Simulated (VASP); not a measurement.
# BaH2 (Pnma) in VASP: notebook, part 2 of 3

VASP 6.6.1. The steps go on from the part before.

### 3 Electric field gradients, r2SCAN

File POSCAR:

```
BaH2
1.0
    6.8427980200      0.0000000000      0.0000000000
    0.0000000000      4.1782928000      0.0000000000
    0.0000000000      0.0000000000      7.8907574300
Ba H
4 8
Direct
    0.7605195900      0.2500000000      0.3871137100
    0.2394804100      0.7500000000      0.6128862900
    0.2605195900      0.2500000000      0.1128862900
    0.7394804100      0.7500000000      0.8871137100
    0.5281610900      0.2500000000      0.6808227800
    0.4718389100      0.7500000000      0.3191772200
    0.0281610900      0.2500000000      0.8191772200
    0.9718389100      0.7500000000      0.1808227800
    0.3549160500      0.7500000000      0.9284304700
    0.6450839500      0.2500000000      0.0715695300
    0.8549160500      0.7500000000      0.5715695300
    0.1450839500      0.2500000000      0.4284304700
```

File INCAR.step1:

```
PREC = Accurate ; ENCUT = 520
ISMEAR = -1 ; SIGMA = 0.02
LREAL = F ; LASPH = T
NELM = 80 ; NBANDS = 36
GGA = PE ; ALGO = Normal
EDIFF = 1E-4 ; LWAVE = T
LCHARG = F
```

File INCAR.step2:

```
PREC = Accurate ; ENCUT = 520
EDIFF = 1E-8 ; ISMEAR = -1
SIGMA = 0.02 ; LREAL = F
LASPH = T ; NELM = 80
ALGO = Normal ; ISIF = 2
LWAVE = F ; LCHARG = F
METAGGA = R2SCAN ; LMIXTAU = T
LEFG = T ; NBANDS = 36
ISTART = 1
```

File KPOINTS:

```
Automatic mesh
0
Gamma
  3 5 3
```

Potentials or basis: VASP PAW PBE potentials, release 64 (Ba_sv, H).

Launch:

```
$ cat potpaw_PBE.64/Ba_sv/POTCAR potpaw_PBE.64/H/POTCAR > POTCAR
$ cp INCAR.step1 INCAR
$ mpirun -np 1 vasp_std > vasp.out
$ cp INCAR.step2 INCAR
$ mpirun -np 1 vasp_std > vasp.out
```

OUTCAR:

```text
PREC = Accurate
   ENCUT = 520
   EDIFF = 1E-8
   ISMEAR = -1
   LREAL = F
   LASPH = T
   NELM = 80
   ISIF = 2
   METAGGA = R2SCAN
   ISTART = 1

 ion  position               nearest neighbor table
   1  0.761  0.250  0.387-  10 2.61  11 2.63  11 2.63  12 2.65   5 2.81   3 4.05   3 4.05   2 4.28
                             2 4.28   4 4.47   4 4.47   4 4.47   4 4.47   2 4.50   2 4.50
   2  0.239  0.750  0.613-   9 2.61  12 2.63  12 2.63  11 2.65   6 2.81   4 4.05   4 4.05   1 4.28
                             1 4.28   3 4.47   3 4.47   3 4.47   3 4.47   1 4.50   1 4.50
   3  0.261  0.250  0.113-  12 2.61   9 2.63   9 2.63  10 2.65   7 2.81   1 4.05   1 4.05   4 4.28
                             4 4.28   2 4.47   2 4.47   2 4.47   2 4.47   4 4.50   4 4.50
   4  0.739  0.750  0.887-  11 2.61  10 2.63  10 2.63   9 2.65   8 2.81   2 4.05   2 4.05   3 4.28
                             3 4.28   1 4.47   1 4.47   1 4.47   1 4.47   3 4.50   3 4.50
   5  0.528  0.250  0.681-   1 2.81
   6  0.472  0.750  0.319-   2 2.81
   7  0.028  0.250  0.819-   3 2.81
   8  0.972  0.750  0.181-   4 2.81
   9  0.355  0.750  0.928-   2 2.61   3 2.63   3 2.63   4 2.65
  10  0.645  0.250  0.072-   1 2.61   4 2.63   4 2.63   3 2.65
  11  0.855  0.750  0.572-   4 2.61   1 2.63   1 2.63   2 2.65
  12  0.145  0.250  0.428-   3 2.61   2 2.63   2 2.63   1 2.65

  LATTYP: Found a simple orthorhombic cell.
 ALAT       =     4.1782928000
 B/A-ratio  =     1.6377018911
 C/A-ratio  =     1.8885123202

  Lattice vectors:

 A1 = (   0.0000000000,  -4.1782928000,   0.0000000000)
 A2 = (   6.8427980200,   0.0000000000,   0.0000000000)
 A3 = (   0.0000000000,   0.0000000000,   7.8907574300)

Analysis of symmetry for initial positions (statically):
=====================================================================
 Subroutine PRICEL returns:
 Original cell was already a primitive cell.

 Routine SETGRP: Setting up the symmetry group for a
 simple orthorhombic supercell.

 Subroutine GETGRP returns: Found  8 space group operations
 (whereof  2 operations were pure point group operations)
[... 677 lines left out ...]
      6.65010      3.13372      1.42683        -0.004098     -0.000000     -0.009933
      2.42862      3.13372      7.32602        -0.005458      0.000000      0.011533
      4.41418      1.04457      0.56474         0.005458     -0.000000     -0.011533
      5.85002      3.13372      4.51012        -0.005458      0.000000     -0.011533
      0.99278      1.04457      3.38064         0.005458      0.000000      0.011533
 -----------------------------------------------------------------------------------
    total drift:                                0.000000      0.000000      0.000000

  FREE ENERGIE OF THE ION-ELECTRON SYSTEM (eV)
  ---------------------------------------------------
  free  energy   TOTEN  =      -140.7671817681 eV

  energy  without entropy=     -140.7671817681  energy(sigma->0) =     -140.76718177

 Electric field gradients (V/A^2)
---------------------------------------------------------------------
 ion       V_xx      V_yy      V_zz      V_xy      V_xz      V_yz
---------------------------------------------------------------------
   1      39.728    -4.088   -35.640     0.000   -36.152    -0.000
   2      39.728    -4.088   -35.640    -0.000   -36.152    -0.000
   3      39.728    -4.088   -35.640    -0.000    36.152    -0.000
   4      39.728    -4.088   -35.640    -0.000    36.152    -0.000
   5       0.088     0.187    -0.275     0.000     0.056    -0.000
   6       0.088     0.187    -0.275     0.000     0.056     0.000
   7       0.088     0.187    -0.275    -0.000    -0.056     0.000
   8       0.088     0.187    -0.275     0.000    -0.056     0.000
   9      -0.401    -0.149     0.551    -0.000    -0.222    -0.000
  10      -0.401    -0.149     0.551     0.000    -0.222     0.000
  11      -0.401    -0.149     0.551     0.000     0.222    -0.000
  12      -0.401    -0.149     0.551    -0.000     0.222    -0.000
---------------------------------------------------------------------

 Electric field gradients after diagonalization (V/A^2)
 (convention: |V_zz| > |V_xx| > |V_yy|)
----------------------------------------------------------------------
 ion       V_xx      V_yy      V_zz     asymmetry (V_yy - V_xx)/ V_zz
----------------------------------------------------------------------
   1     -50.178    -4.088    54.265       0.849
   2     -50.178    -4.088    54.265       0.849
   3     -50.178    -4.088    54.265       0.849
   4     -50.178    -4.088    54.265       0.849
   5       0.187     0.097    -0.283       0.318
   6       0.187     0.097    -0.283       0.318
   7       0.187     0.097    -0.283       0.318
   8       0.187     0.097    -0.283       0.318
   9      -0.451    -0.149     0.600       0.502
  10      -0.451    -0.149     0.600       0.502
  11      -0.451    -0.149     0.600       0.502
  12      -0.451    -0.149     0.600       0.502
----------------------------------------------------------------------

           NMR quadrupolar parameters

 Cq : quadrupolar parameter    Cq=e*Q*V_zz/h
 eta: asymmetry parameters     (V_yy - V_xx)/ V_zz
 Q  : nuclear electric quadrupole moment in mb (millibarn)
----------------------------------------------------------------------
 ion       Cq(MHz)       eta       Q (mb)
----------------------------------------------------------------------
   1       0.131       0.849       1.000
   2       0.131       0.849       1.000
   3       0.131       0.849       1.000
   4       0.131       0.849       1.000
   5      -0.001       0.318       1.000
   6      -0.001       0.318       1.000
   7      -0.001       0.318       1.000
   8      -0.001       0.318       1.000
   9       0.001       0.502       1.000
  10       0.001       0.502       1.000
  11       0.001       0.502       1.000
  12       0.001       0.502       1.000
----------------------------------------------------------------------
```

OSZICAR.step1:

```text
N       E                     dE             d eps       ncg     rms          rms(c)
DAV:   1     0.309488392474E+03    0.30949E+03   -0.19984E+04   864   0.114E+03
DAV:   2    -0.191777846156E+02   -0.32867E+03   -0.31421E+03  1356   0.221E+02
DAV:   3    -0.428822160730E+02   -0.23704E+02   -0.23564E+02  1124   0.634E+01
DAV:   4    -0.434559524008E+02   -0.57374E+00   -0.57318E+00  1352   0.848E+00
DAV:   5    -0.434611814184E+02   -0.52290E-02   -0.52279E-02  1080   0.913E-01    0.107E+01
DAV:   6    -0.410470376811E+02    0.24141E+01   -0.27264E+00  1008   0.495E+00    0.577E+00
DAV:   7    -0.405411727183E+02    0.50586E+00   -0.29001E+00  1076   0.512E+00    0.138E+00
DAV:   8    -0.405842321548E+02   -0.43059E-01   -0.23024E-01  1044   0.154E+00    0.369E-01
DAV:   9    -0.405909992308E+02   -0.67671E-02   -0.31271E-02  1068   0.614E-01    0.218E-01
DAV:  10    -0.405917774644E+02   -0.77823E-03   -0.60782E-03  1000   0.259E-01    0.402E-02
DAV:  11    -0.405919529097E+02   -0.17545E-03   -0.52412E-04   888   0.855E-02    0.330E-02
DAV:  12    -0.405919450166E+02    0.78931E-05   -0.36534E-05   568   0.283E-02
   1 F= -.40591945E+02 E0= -.40591945E+02  d E =-.320777E-10
```

It took 7.2 min on 1 thread of Intel Xeon Platinum 8488C (Sapphire Rapids), shared host; peak memory 0.38 GiB.

What came out:

* Free energy: -140.7672 eV
* Pressure: -0.1 GPa
* Largest force: 0.013 eV/Å
* Band gap on the k mesh: 3.35 eV, indirect (least direct gap 3.85 eV)

Forces on the atoms (eV/Å):
```
Ba   0.006  0.000  0.008
Ba  -0.006  0.000 -0.008
Ba   0.006  0.000 -0.008
Ba  -0.006  0.000  0.008
H    0.004  0.000 -0.010
H   -0.004  0.000  0.010
H    0.004  0.000  0.010
H   -0.004  0.000 -0.010
H   -0.005  0.000  0.012
H    0.005  0.000 -0.012
H   -0.005  0.000 -0.012
H    0.005  0.000  0.012
```

Stress tensor (GPa, compression positive):
```
-0.09  0.00  0.00
 0.00 -0.20  0.00
 0.00  0.00 -0.05
```

Electric field gradients, principal values (V/Å²):
| atom | Vxx | Vyy | Vzz |
| --- | --- | --- | --- |
| 1 Ba | -4.088 | -50.178 | 54.265 |
| 2 Ba | -4.088 | -50.178 | 54.265 |
| 3 Ba | -4.088 | -50.178 | 54.265 |
| 4 Ba | -4.088 | -50.178 | 54.265 |
| 5 H | 0.097 | 0.187 | -0.283 |
| 6 H | 0.097 | 0.187 | -0.283 |
| 7 H | 0.097 | 0.187 | -0.283 |
| 8 H | 0.097 | 0.187 | -0.283 |
| 9 H | -0.149 | -0.451 | 0.600 |
| 10 H | -0.149 | -0.451 | 0.600 |
| 11 H | -0.149 | -0.451 | 0.600 |
| 12 H | -0.149 | -0.451 | 0.600 |

Caveat: the PAW data sets were made with another functional, which shifts forces and pressure a little; spin-orbit coupling is left out, which moves the levels of the heavy elements; an odd mesh through Γ misses points on the zone boundary, where band edges often lie.

### 4 Electric field gradients, PBE

File INCAR:

```
SYSTEM = BaH2
PREC = Accurate ; ENCUT = 520
EDIFF = 1E-8 ; ISMEAR = -1
SIGMA = 0.02 ; LREAL = .False.
LASPH = .True. ; NELM = 100
ALGO = Fast ; ISIF = 2
LWAVE = .False. ; LCHARG = .False.
GGA = PE ; LEFG = .True.
NBANDS = 36
```

File KPOINTS:

```
regular mesh
0
Gamma
  4 7 4
  0 0 0
```

POSCAR is that of step 3.

Potentials or basis: VASP PAW PBE potentials, release 64 (Ba_sv, H).

Launch:

```
$ cat potpaw_PBE.64/Ba_sv/POTCAR potpaw_PBE.64/H/POTCAR > POTCAR
$ mpirun -np 1 vasp_std > vasp.out
```

OUTCAR:

```text
SYSTEM = BaH2
   PREC = Accurate
   ENCUT = 520
   EDIFF = 1E-8
   ISMEAR = -1
   LREAL = .False.
   LASPH = .True.
   NELM = 100
   ISIF = 2
   GGA = PE

 ion  position               nearest neighbor table
   1  0.761  0.250  0.387-  10 2.61  11 2.63  11 2.63  12 2.65   5 2.81   3 4.05   3 4.05   2 4.28
                             2 4.28   4 4.47   4 4.47   4 4.47   4 4.47   2 4.50   2 4.50
   2  0.239  0.750  0.613-   9 2.61  12 2.63  12 2.63  11 2.65   6 2.81   4 4.05   4 4.05   1 4.28
                             1 4.28   3 4.47   3 4.47   3 4.47   3 4.47   1 4.50   1 4.50
   3  0.261  0.250  0.113-  12 2.61   9 2.63   9 2.63  10 2.65   7 2.81   1 4.05   1 4.05   4 4.28
                             4 4.28   2 4.47   2 4.47   2 4.47   2 4.47   4 4.50   4 4.50
   4  0.739  0.750  0.887-  11 2.61  10 2.63  10 2.63   9 2.65   8 2.81   2 4.05   2 4.05   3 4.28
                             3 4.28   1 4.47   1 4.47   1 4.47   1 4.47   3 4.50   3 4.50
   5  0.528  0.250  0.681-   1 2.81
   6  0.472  0.750  0.319-   2 2.81
   7  0.028  0.250  0.819-   3 2.81
   8  0.972  0.750  0.181-   4 2.81
   9  0.355  0.750  0.928-   2 2.61   3 2.63   3 2.63   4 2.65
  10  0.645  0.250  0.072-   1 2.61   4 2.63   4 2.63   3 2.65
  11  0.855  0.750  0.572-   4 2.61   1 2.63   1 2.63   2 2.65
  12  0.145  0.250  0.428-   3 2.61   2 2.63   2 2.63   1 2.65

  LATTYP: Found a simple orthorhombic cell.
 ALAT       =     4.1782928000
 B/A-ratio  =     1.6377018911
 C/A-ratio  =     1.8885123202

  Lattice vectors:

 A1 = (   0.0000000000,  -4.1782928000,   0.0000000000)
 A2 = (   6.8427980200,   0.0000000000,   0.0000000000)
 A3 = (   0.0000000000,   0.0000000000,   7.8907574300)

Analysis of symmetry for initial positions (statically):
=====================================================================
 Subroutine PRICEL returns:
 Original cell was already a primitive cell.

 Routine SETGRP: Setting up the symmetry group for a
 simple orthorhombic supercell.

 Subroutine GETGRP returns: Found  8 space group operations
 (whereof  2 operations were pure point group operations)
 out of a pool of  8 trial point group operations.

The static configuration has the point symmetry S_2 .
 The point group associated with its full space group is D_2h.

Analysis of symmetry for dynamics (positions and initial velocities):
=====================================================================
 Subroutine PRICEL returns:
 Original cell was already a primitive cell.

 Routine SETGRP: Setting up the symmetry group for a
 simple orthorhombic supercell.

 Subroutine GETGRP returns: Found  8 space group operations
 (whereof  2 operations were pure point group operations)
 out of a pool of  8 trial point group operations.

The dynamic configuration has the point symmetry S_2 .
 The point group associated with its full space group is D_2h.

 Subroutine INISYM returns: Found  8 space group operations
 (whereof  2 operations are pure point group operations),
 and found     1 'primitive' translations

----------------------------------------------------------------------------------------

[... 165 lines left out ...]
 cond. band min:       2.7741763127   @ k =   0.5000   0.2857   0.0000
 fundamental gap:      2.9309054485
 Fermi energy:         0.3135613959

 k-point     1 :       0.0000    0.0000    0.0000
  band No.  band energies     occupation
      1     -26.2563      2.00000
      2     -26.1860      2.00000
      3     -26.1775      2.00000
      4     -26.1689      2.00000
      5     -11.9605      2.00000
      6     -11.7497      2.00000
[... 925 lines left out ...]
     35       6.1537      0.00000
     36       6.1537      0.00000

 [... further k-points ...]
[... 5 lines left out ...]
  --------------------------------------------------------------------------------------
  -------------------------------------------------------------------------------------
  Total        0.0284185     -0.1906874     -0.0852825     -0.0000000      0.0000000      0.0000000
  in kB        0.2018181     -1.3541953     -0.6056465     -0.0000000      0.0000000      0.0000000
  external PRESSURE =      -0.5860079 kB  Pullay stress =       0.0000000 kB

 VOLUME and BASIS-vectors are now :
 -----------------------------------------------------------------------------
  energy-cutoff  :      520.00
  volume of cell :      225.61
      direct lattice vectors                 reciprocal lattice vectors
     6.842798020  0.000000000  0.000000000     0.146139050  0.000000000  0.000000000
     0.000000000  4.178292800  0.000000000     0.000000000  0.239332198  0.000000000
     0.000000000  0.000000000  7.890757430     0.000000000  0.000000000  0.126730546

 POSITION                                       TOTAL-FORCE (eV/Angst)
 -----------------------------------------------------------------------------------
      5.20408      1.04457      3.05462         0.006650      0.000000      0.021255
      1.63872      3.13372      4.83614        -0.006650      0.000000     -0.021255
      1.78268      1.04457      0.89076         0.006650     -0.000000     -0.021255
      5.06012      3.13372      7.00000        -0.006650      0.000000      0.021255
      3.61410      1.04457      5.37221         0.005374      0.000000     -0.012219
      3.22870      3.13372      2.51855        -0.005374      0.000000      0.012219
      0.19270      1.04457      6.46393         0.005374      0.000000      0.012219
      6.65010      3.13372      1.42683        -0.005374     -0.000000     -0.012219
      2.42862      3.13372      7.32602         0.000776     -0.000000      0.008127
      4.41418      1.04457      0.56474        -0.000776      0.000000     -0.008127
      5.85002      3.13372      4.51012         0.000776      0.000000     -0.008127
      0.99278      1.04457      3.38064        -0.000776      0.000000      0.008127
 -----------------------------------------------------------------------------------
    total drift:                                0.000000      0.000000      0.000000

  FREE ENERGIE OF THE ION-ELECTRON SYSTEM (eV)
  ---------------------------------------------------
  free  energy   TOTEN  =       -40.5919719198 eV

  energy  without entropy=      -40.5919719198  energy(sigma->0) =      -40.59197192

 Electric field gradients (V/A^2)
---------------------------------------------------------------------
 ion       V_xx      V_yy      V_zz      V_xy      V_xz      V_yz
---------------------------------------------------------------------
   1      38.103    -2.982   -35.121     0.000   -35.082    -0.000
   2      38.103    -2.982   -35.121    -0.000   -35.082     0.000
   3      38.103    -2.982   -35.121    -0.000    35.082     0.000
   4      38.103    -2.982   -35.121    -0.000    35.082     0.000
   5       0.092     0.176    -0.268     0.000     0.052    -0.000
   6       0.092     0.176    -0.268     0.000     0.052     0.000
   7       0.092     0.176    -0.268    -0.000    -0.052     0.000
   8       0.092     0.176    -0.268     0.000    -0.052     0.000
   9      -0.395    -0.142     0.537    -0.000    -0.214    -0.000
  10      -0.395    -0.142     0.537     0.000    -0.214     0.000
  11      -0.395    -0.142     0.537     0.000     0.214    -0.000
  12      -0.395    -0.142     0.537    -0.000     0.214    -0.000
---------------------------------------------------------------------

 Electric field gradients after diagonalization (V/A^2)
 (convention: |V_zz| > |V_xx| > |V_yy|)
----------------------------------------------------------------------
 ion       V_xx      V_yy      V_zz     asymmetry (V_yy - V_xx)/ V_zz
----------------------------------------------------------------------
   1     -49.216    -2.982    52.198       0.886
   2     -49.216    -2.982    52.198       0.886
   3     -49.216    -2.982    52.198       0.886
   4     -49.216    -2.982    52.198       0.886
   5       0.176     0.099    -0.275       0.278
   6       0.176     0.099    -0.275       0.278
   7       0.176     0.099    -0.275       0.278
   8       0.176     0.099    -0.275       0.278
   9      -0.442    -0.142     0.584       0.513
  10      -0.442    -0.142     0.584       0.513
  11      -0.442    -0.142     0.584       0.513
  12      -0.442    -0.142     0.584       0.513
----------------------------------------------------------------------

           NMR quadrupolar parameters

 Cq : quadrupolar parameter    Cq=e*Q*V_zz/h
 eta: asymmetry parameters     (V_yy - V_xx)/ V_zz
 Q  : nuclear electric quadrupole moment in mb (millibarn)
----------------------------------------------------------------------
 ion       Cq(MHz)       eta       Q (mb)
----------------------------------------------------------------------
   1       0.126       0.886       1.000
   2       0.126       0.886       1.000
   3       0.126       0.886       1.000
   4       0.126       0.886       1.000
   5      -0.001       0.278       1.000
   6      -0.001       0.278       1.000
   7      -0.001       0.278       1.000
   8      -0.001       0.278       1.000
   9       0.001       0.513       1.000
  10       0.001       0.513       1.000
  11       0.001       0.513       1.000
  12       0.001       0.513       1.000
----------------------------------------------------------------------
```

Wall time 12 min (1 thread of Intel Xeon Platinum 8488C (Sapphire Rapids), shared host); peak memory 0.44 GiB.

Results:

```
Free energy            : -40.5920 eV
Pressure               : -0.1 GPa
Largest force          : 0.022 eV/Å
Band gap on the k mesh : 2.93 eV, indirect (least direct gap 3.39 eV)
```

Forces on the atoms (eV/Å):
```
Ba   0.007  0.000  0.021
Ba  -0.007  0.000 -0.021
Ba   0.007  0.000 -0.021
Ba  -0.007  0.000  0.021
H    0.005  0.000 -0.012
H   -0.005  0.000  0.012
H    0.005  0.000  0.012
H   -0.005  0.000 -0.012
H    0.001  0.000  0.008
H   -0.001  0.000 -0.008
H    0.001  0.000 -0.008
H   -0.001  0.000  0.008
```

Levels at points of the mesh, in eV from the valence-band top:
```tsv
k point	band 20	band 21	band 22	band 23	band 24	band 25	band 26	band 27	band 28	band 29
(0.00, 0.00, 0.00)	-0.98	-0.69	-0.58	-0.24	0.00	3.57	3.94	4.11	4.43	4.63
(0.50, 0.00, 0.00)	-1.28	-0.55	-0.55	-0.08	-0.08	3.39	3.39	3.88	3.88	4.45
(0.00, 0.00, 0.50)	-1.00	-0.48	-0.48	-0.28	-0.28	3.40	3.40	3.78	3.78	4.88
(0.50, 0.00, 0.50)	-1.48	-0.63	-0.63	-0.31	-0.31	3.40	3.40	3.48	3.48	4.99
```

Electric field gradients, principal values (V/Å²):
| atom | Vxx | Vyy | Vzz |
| --- | --- | --- | --- |
| 1 Ba | -2.982 | -49.216 | 52.198 |
| 2 Ba | -2.982 | -49.216 | 52.198 |
| 3 Ba | -2.982 | -49.216 | 52.198 |
| 4 Ba | -2.982 | -49.216 | 52.198 |
| 5 H | 0.099 | 0.176 | -0.275 |
| 6 H | 0.099 | 0.176 | -0.275 |
| 7 H | 0.099 | 0.176 | -0.275 |
| 8 H | 0.099 | 0.176 | -0.275 |
| 9 H | -0.142 | -0.442 | 0.584 |
| 10 H | -0.142 | -0.442 | 0.584 |
| 11 H | -0.142 | -0.442 | 0.584 |
| 12 H | -0.142 | -0.442 | 0.584 |

Caveat: spin-orbit coupling is left out, which moves the levels of the heavy elements; an odd mesh through Γ misses points on the zone boundary, where band edges often lie.

[end of part 2 of 3]
